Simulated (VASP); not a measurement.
# ZrO2 (Fm-3m) in VASP: a series of runs

The runs below take ZrO2 through relaxation of cell and atoms, with PBE.

Everything below comes from runs of VASP 6.6.1. Logs are shortened: lines on timing, memory, paths and dates and some standing lists are left out, and cuts for length are marked.

### 1 The structure

The structure is cubic, space group Fm-3m (No. 225). The conventional cell has a = 5.070 Å, b = 5.070 Å, c = 5.070 Å, α = 90.00°, β = 90.00°, γ = 90.00°. Zr (site symmetry m-3m) is surrounded by 8 O at 2.20 Å. Around O (site symmetry -43m) lie 4 Zr at 2.20 Å.

Measurements of this composition are mostly on another form, of space group No. 14.

### 2 Relaxation of cell and atoms, PBE

The input, INCAR:

```
PREC = Accurate
ENCUT = 520
EDIFF = 1E-6
ISMEAR = 0
SIGMA = 0.1
LREAL = F
LASPH = T
NELM = 120
ALGO = Normal
ISIF = 3
LWAVE = F
LCHARG = F
GGA = PE
IBRION = 2
NSW = 90
EDIFFG = -0.01
```

The input, KPOINTS:

```
Automatic mesh
0
Gamma
  9 9 9
```

The input, POSCAR:

```
ZrO2
1.0
    0.0000000000      2.5350000000      2.5350000000
    2.5350000000      0.0000000000      2.5350000000
    2.5350000000      2.5350000000      0.0000000000
Zr O
1 2
Direct
    0.0000000000      0.0000000000      0.0000000000
    0.2500000000      0.2500000000      0.2500000000
    0.7500000000      0.7500000000      0.7500000000
```

Potentials or basis: VASP PAW PBE potentials, release 64 (Zr_sv, O).

On the command line:

```bash
$ cat potpaw_PBE.64/Zr_sv/POTCAR potpaw_PBE.64/O/POTCAR > POTCAR
$ mpirun -np 1 vasp_std > vasp.out
```

OUTCAR:

```text
PREC = Accurate
   ENCUT = 520
   EDIFF = 1E-6
   ISMEAR = 0
   LREAL = F
   LASPH = T
   NELM = 120
   ISIF = 3
   GGA = PE
   IBRION = 2
   NSW = 90
   EDIFFG = -0.01

 ion  position               nearest neighbor table
   1  0.000  0.000  0.000-   3 2.20   3 2.20   3 2.20   2 2.20   3 2.20   2 2.20   2 2.20   2 2.20

   2  0.250  0.250  0.250-   1 2.20   1 2.20   1 2.20   1 2.20
   3  0.750  0.750  0.750-   1 2.20   1 2.20   1 2.20   1 2.20

  LATTYP: Found a face centered cubic cell.
 ALAT       =     5.0700000000

  Lattice vectors:

 A1 = (   0.0000000000,   2.5350000000,   2.5350000000)
 A2 = (   2.5350000000,   0.0000000000,   2.5350000000)
 A3 = (   2.5350000000,   2.5350000000,   0.0000000000)

Analysis of symmetry for initial positions (statically):
=====================================================================
 Subroutine PRICEL returns:
 Original cell was already a primitive cell.

 Routine SETGRP: Setting up the symmetry group for a
 face centered cubic supercell.

 Subroutine GETGRP returns: Found 48 space group operations
 (whereof 48 operations were pure point group operations)
 out of a pool of 48 trial point group operations.

The static configuration has the point symmetry O_h .

Analysis of symmetry for dynamics (positions and initial velocities):
=====================================================================
 Subroutine PRICEL returns:
 Original cell was already a primitive cell.

 Routine SETGRP: Setting up the symmetry group for a
 face centered cubic supercell.

 Subroutine GETGRP returns: Found 48 space group operations
 (whereof 48 operations were pure point group operations)
 out of a pool of 48 trial point group operations.

The dynamic configuration has the point symmetry O_h .

 Subroutine INISYM returns: Found 48 space group operations
 (whereof 48 operations are pure point group operations),
 and found     1 'primitive' translations

----------------------------------------------------------------------------------------

                                     Primitive cell

  volume of cell :      32.5810

  direct lattice vectors                    reciprocal lattice vectors
     0.000000000  2.535000000  2.535000000    -0.197238659  0.197238659  0.197238659
     2.535000000  0.000000000  2.535000000     0.197238659 -0.197238659  0.197238659
     2.535000000  2.535000000  0.000000000     0.197238659  0.197238659 -0.197238659

  length of vectors
     3.585031381  3.585031381  3.585031381     0.341627378  0.341627378  0.341627378

  position of ions in fractional coordinates (direct lattice)
     0.000000000  0.000000000  0.000000000
     0.250000000  0.250000000  0.250000000
     0.750000000  0.750000000  0.750000000

  ion indices of the primitive-cell ions
   primitive index   ion index
                 1           1
                 2           2
                 3           3

----------------------------------------------------------------------------------------

 KPOINTS: Automatic mesh

Automatic generation of k-mesh.
 Grid dimensions read from file:
 generate k-points for:    9    9    9

 Generating k-lattice:

  Cartesian coordinates                     Fractional coordinates (reciprocal lattice)
    -0.021915407  0.021915407  0.021915407     0.111111111  0.000000000  0.000000000
     0.021915407 -0.021915407  0.021915407     0.000000000  0.111111111  0.000000000
     0.021915407  0.021915407 -0.021915407     0.000000000  0.000000000  0.111111111

  Length of vectors
     0.037958598  0.037958598  0.037958598

  Shift w.r.t. Gamma in fractional coordinates (k-lattice)
     0.000000000  0.000000000  0.000000000

 Subroutine IBZKPT returns following result:
 ===========================================

 Found     35 irreducible k-points:

 Following reciprocal coordinates:
            Coordinates               Weight
  0.000000  0.000000  0.000000      1.000000
  0.111111  0.000000  0.000000      8.000000
  0.222222  0.000000  0.000000      8.000000
  0.333333  0.000000  0.000000      8.000000
  0.444444  0.000000  0.000000      8.000000
  0.111111  0.111111  0.000000      6.000000
[... 16 lines left out ...]
 -0.333333  0.333333  0.000000     12.000000
  0.444444  0.444444  0.000000      6.000000
 [... further k-points ...]
   k-points           NKPTS =     35   k-points in BZ     NKDIM =     35   number of bands    NBANDS=     16
   number of dos      NEDOS =    301   number of ions     NIONS =      3
   total plane-waves  NPLWV =  21952
   dimension x,y,z NGX =    28 NGY =   28 NGZ =   28
   dimension x,y,z NGXF=    56 NGYF=   56 NGZF=   56
   ions per type =               1   2
   NGX,Y,Z   is equivalent  to a cutoff of  12.98, 12.98, 12.98 a.u.
   NGXF,Y,Z  is equivalent  to a cutoff of  25.97, 25.97, 25.97 a.u.
 SYSTEM =  unknown system
   PREC   = accura    normal or accurate (medium, high low for compatibility)
   ISTART =      0    job   : 0-new  1-cont  2-samecut
   ICHARG =      2    charge: 1-file 2-atom 10-const
   ISPIN  =      1    spin polarized calculation?
   LNONCOLLINEAR =      F non collinear calculations
   LSORBIT =      F    spin-orbit coupling
   LASPH  =      T    aspherical Exc in radial PAW
   ENCUT  =  520.0 eV  38.22 Ry    6.18 a.u.   6.67  6.67  6.67*2*pi/ulx,y,z
   NELM   =    120;   NELMIN=  2; NELMDL= -5     # of ELM steps
   EDIFF  = 0.1E-05   stopping-criterion for ELM
   LREAL  =      F    real-space projection
   EDIFFG = -.1E-01   stopping-criterion for IOM
   NSW    =     90    number of steps for IOM
   IBRION =      2    ionic relax: 0-MD 1-quasi-New 2-CG
   NFREE  =      1    steps in history (QN), initial steepest desc. (CG)
   ISIF   =      3    stress and relaxation
   ISYM   =      2    0-nonsym 1-usesym 2-fastsym
   POTIM  = 0.5000    time-step for ionic-motion
   TEBEG  =    0.0;   TEEND  =   0.0 temperature during run
   PSTRESS=    0.0 pullay stress
   NELECT =      24.0000    total number of electrons
   NUPDOWN=      -1.0000    fix difference up-down
   EMIN   =  10.00;   EMAX   =-10.00  energy-range for DOS
   EFERMI =   0.00;   METHOD = LEGACY
   ISMEAR =     0;   SIGMA  =   0.10  broadening in eV -4-tet -1-fermi 0-gaus
   EFERMI_NEDOS =   21; number of points for ismear=-14 and -15
   IALGO  =     38    algorithm
   IMIX   =      4    mixing-type and parameters
     AMIX     =   0.40;   BMIX     =  1.00
     AMIX_MAG =   1.60;   BMIX_MAG =  1.00
  volume/ion in A,a.u.               =      10.86        73.29
  Fermi-wavevector in a.u.,A,eV,Ry     =   1.478509  2.793977 29.742181  2.185989
  Thomas-Fermi vector in A             =   2.592781
   LORBIT       =      0    0 simple, 1 ext, 2 COOP (PROOUT), +10 PAW based schemes
   GGA     = PE    functional components
   LHFCALC =     F    Hartree Fock is set to
   AEXX    =    0.0000 exact exchange contribution
   IVDW    =     0    specifies the selected vdW correction
   LEPSILON=     F    determine dielectric tensor
   LRPA    =     F    only Hartree local field effects (RPA)
 conjugate gradient relaxation of ions
 non-spin polarized calculation
 Gauss-broadening in eV      SIGMA  =   0.10
  energy-cutoff  :      520.00
  volume of cell :       32.58
 maximum number of plane-waves:       895
   NGX = 13   NGY = 13   NGZ = 13

--------------------------------------- Ionic step        1  -------------------------------------------

 number of electron      23.9999991 magnetization

 Free energy of the ion-electron system (eV)
  ---------------------------------------------------
  ext. energy  EPLUGINS =         0.00000000
  ---------------------------------------------------
  free energy    TOTEN  =       -28.54638690 eV

  energy without entropy =      -28.54638690  energy(sigma->0) =      -28.54638690

------------------------ aborting loop because EDIFF is reached ----------------------------------------

  FORCE on cell =-STRESS in cart. coord.  units (eV):
  Direction    XX          YY          ZZ          XY          YZ          ZX
  --------------------------------------------------------------------------------------
  -------------------------------------------------------------------------------------
  Total        1.4377936      1.4377936      1.4377936     -0.0000000     -0.0000000     -0.0000000
  in kB       70.7038789     70.7038789     70.7038789     -0.0000000     -0.0000000     -0.0000000
  external PRESSURE =      70.7038789 kB  Pullay stress =       0.0000000 kB

 VOLUME and BASIS-vectors are now :
 -----------------------------------------------------------------------------
  energy-cutoff  :      520.00
  volume of cell :       32.58
      direct lattice vectors                 reciprocal lattice vectors
     0.000000000  2.535000000  2.535000000    -0.197238659  0.197238659  0.197238659
     2.535000000  0.000000000  2.535000000     0.197238659 -0.197238659  0.197238659
     2.535000000  2.535000000  0.000000000     0.197238659  0.197238659 -0.197238659
[... 38 lines left out ...]
 POSITION                                       TOTAL-FORCE (eV/Angst)
 -----------------------------------------------------------------------------------
      2.59361      2.59361     -0.00000         0.000000     -0.000000     -0.000000
      1.29681      1.29681      1.29681        -0.000000     -0.000000      0.000000
      3.89042      3.89042      3.89042         0.000000      0.000000     -0.000000
 -----------------------------------------------------------------------------------
    total drift:                                0.000000      0.000000      0.000000

  FREE ENERGIE OF THE ION-ELECTRON SYSTEM (eV)
  ---------------------------------------------------
  free  energy   TOTEN  =       -28.5273380200 eV

  energy  without entropy=      -28.5273380200  energy(sigma->0) =      -28.52733802

--------------------------------------- Ionic step        3  -------------------------------------------

 number of electron      23.9999992 magnetization

 Free energy of the ion-electron system (eV)
  ---------------------------------------------------
  ext. energy  EPLUGINS =         0.00000000
  ---------------------------------------------------
  free energy    TOTEN  =       -28.56658698 eV

  energy without entropy =      -28.56658698  energy(sigma->0) =      -28.56658698

 E-fermi :   7.5182     XC(G=0): -11.6928

 val. band max:        6.9858126969   @ k =  -0.4444   0.4444   0.0000
 cond. band min:      10.3413127216   @ k =   0.0000   0.0000   0.0000
 fundamental gap:      3.3555000247
 Fermi energy:         7.5182297472

 k-point     1 :       0.0000    0.0000    0.0000
  band No.  band energies     occupation
      1     -41.1327      2.00000
      2     -18.9504      2.00000
      3     -18.9504      2.00000
      4     -18.9504      2.00000
      5     -11.0816      2.00000
      6      -8.5850      2.00000
[... 8 lines left out ...]
     15      13.4897      0.00000
     16      16.2006      0.00000
[... 419 lines left out ...]
 k-point    24 :       0.4444    0.4444    0.0000
  band No.  band energies     occupation
      1     -41.0776      2.00000
      2     -19.6156      2.00000
      3     -19.1073      2.00000
      4     -19.1073      2.00000
      5      -9.7254      2.00000
      6      -9.1263      2.00000
[... 8 lines left out ...]
     15      12.9238      0.00000
     16      14.1874      0.00000

 [... further k-points ...]
[... 5 lines left out ...]
  --------------------------------------------------------------------------------------
  -------------------------------------------------------------------------------------
  Total       -0.0145702     -0.0145702     -0.0145702      0.0000000      0.0000000      0.0000000
  in kB       -0.6963046     -0.6963046     -0.6963046      0.0000000      0.0000000      0.0000000
  external PRESSURE =      -0.6963046 kB  Pullay stress =       0.0000000 kB

 VOLUME and BASIS-vectors are now :
 -----------------------------------------------------------------------------
  energy-cutoff  :      520.00
  volume of cell :       33.53
      direct lattice vectors                 reciprocal lattice vectors
    -0.000000000  2.559269297  2.559269297    -0.195368264  0.195368264  0.195368264
     2.559269297 -0.000000000  2.559269297     0.195368264 -0.195368264  0.195368264
     2.559269297  2.559269297 -0.000000000     0.195368264  0.195368264 -0.195368264

 POSITION                                       TOTAL-FORCE (eV/Angst)
 -----------------------------------------------------------------------------------
      0.00000      0.00000      0.00000        -0.000000      0.000000     -0.000000
      1.27963      1.27963      1.27963         0.000000      0.000000     -0.000000
      3.83890      3.83890      3.83890        -0.000000     -0.000000      0.000000
 -----------------------------------------------------------------------------------
    total drift:                                0.000000      0.000000      0.000000

  FREE ENERGIE OF THE ION-ELECTRON SYSTEM (eV)
  ---------------------------------------------------
  free  energy   TOTEN  =       -28.5665869790 eV

  energy  without entropy=      -28.5665869790  energy(sigma->0) =      -28.56658698

 reached required accuracy - stopping structural energy minimisation
```

It took 31 s on 1 thread of Intel Xeon Platinum 8488C (Sapphire Rapids), shared host; peak memory 0.17 GiB.

Results:

- Free energy: -28.5666 eV
- Relaxed volume: 11.18 Å³/atom
- Relaxed cell: a = 3.619 Å, b = 3.619 Å, c = 3.619 Å, α = 60.00°, β = 60.00°, γ = 60.00°
- Space group after relaxing (to 0.05 Å): Fm-3m (No. 225)
- Energy gained by relaxing: 6.7 meV/atom
- Ionic steps: 3
- Pressure after relaxing: -0.1 GPa
- Band gap on the k mesh: 3.36 eV, indirect (least direct gap 3.83 eV)

Step by step:
| step | energy change (eV) | largest force (eV/Å) | pressure (GPa) | volume (Å³) |
| --- | --- | --- | --- | --- |
| 1 | 0.0000 | 0.0000 | 7.07 | 32.58 |
| 2 | 0.0190 | 0.0000 | -8.84 | 34.89 |
| 3 | -0.0202 | 0.0000 | -0.07 | 33.53 |

Final structure:
```
Zr O
1.0
     0.00000    2.55927    2.55927
     2.55927    0.00000    2.55927
     2.55927    2.55927    0.00000
Zr O
1 2
Cartesian
  0.0000 0.0000 0.0000
  1.2796 1.2796 1.2796
  3.8389 3.8389 3.8389
```

Levels at points of the mesh, in eV from the valence-band top:
```tsv
k point	band 9	band 10	band 11	band 12	band 13	band 14	band 15	band 16
(0.00, 0.00, 0.00)	-5.09	-0.48	-0.48	-0.48	3.36	3.36	6.50	9.21
```

Caveat: an odd mesh through Γ misses points on the zone boundary, where band edges often lie.

### 3 Relaxation of cell and atoms, PBE

This run uses another cell than the first one, of 11.18 Å³/atom, 1.029 times its volume.

The input, INCAR:

```
PREC = Accurate
ENCUT = 520
EDIFF = 1E-7
ISMEAR = 0
SIGMA = 0.1
LREAL = F
LASPH = T
NELM = 120
ALGO = Normal
ISIF = 3
LWAVE = F
LCHARG = F
GGA = PE
IBRION = 2
NSW = 60
EDIFFG = -0.005
POTIM = 0.3
```

KPOINTS is that of step 2.

The input, POSCAR:

```
ZrO2                                    
1.0
   -0.0000000000      2.5592692967      2.5592692967
    2.5592692967     -0.0000000000      2.5592692967
    2.5592692967      2.5592692967     -0.0000000000
  Zr              O             
     1     2
Direct
     0.0000000000000000    0.0000000000000000    0.0000000000000000
     0.2500000000000000    0.2500000000000000    0.2500000000000000
     0.7500000000000000    0.7500000000000000    0.7500000000000000
```

Potentials or basis: VASP PAW PBE potentials, release 64 (Zr_sv, O).

On the command line:

```bash
$ cat potpaw_PBE.64/Zr_sv/POTCAR potpaw_PBE.64/O/POTCAR > POTCAR
$ mpirun -np 1 vasp_std > vasp.out
```

Wall time 14 s (1 thread of Intel Xeon Platinum 8488C (Sapphire Rapids), shared host); peak memory 0.16 GiB.

It converged, with:

| Property | Result |
| --- | --- |
| Free energy | -28.5683 eV |
| Pressure after relaxing | -0.1 GPa |
| Band gap on the k mesh | 3.36 eV, indirect (least direct gap 3.83 eV) |

Final structure:
```
Zr O
1.0
     0.00000    2.55927    2.55927
     2.55927    0.00000    2.55927
     2.55927    2.55927    0.00000
Zr O
1 2
Cartesian
  0.0000 0.0000 0.0000
  1.2796 1.2796 1.2796
  3.8389 3.8389 3.8389
```

Levels at points of the mesh, in eV from the valence-band top:
| k point | band 9 | band 10 | band 11 | band 12 | band 13 | band 14 | band 15 | band 16 |
| --- | --- | --- | --- | --- | --- | --- | --- | --- |
| (0.00, 0.00, 0.00) | -5.09 | -0.48 | -0.48 | -0.48 | 3.36 | 3.36 | 6.50 | 9.21 |

Caveat: the relaxation stopped at its first step, so nothing moved; an odd mesh through Γ misses points on the zone boundary, where band edges often lie. Expect the measured gap to be larger: semilocal functionals such as PBE lack the derivative discontinuity.
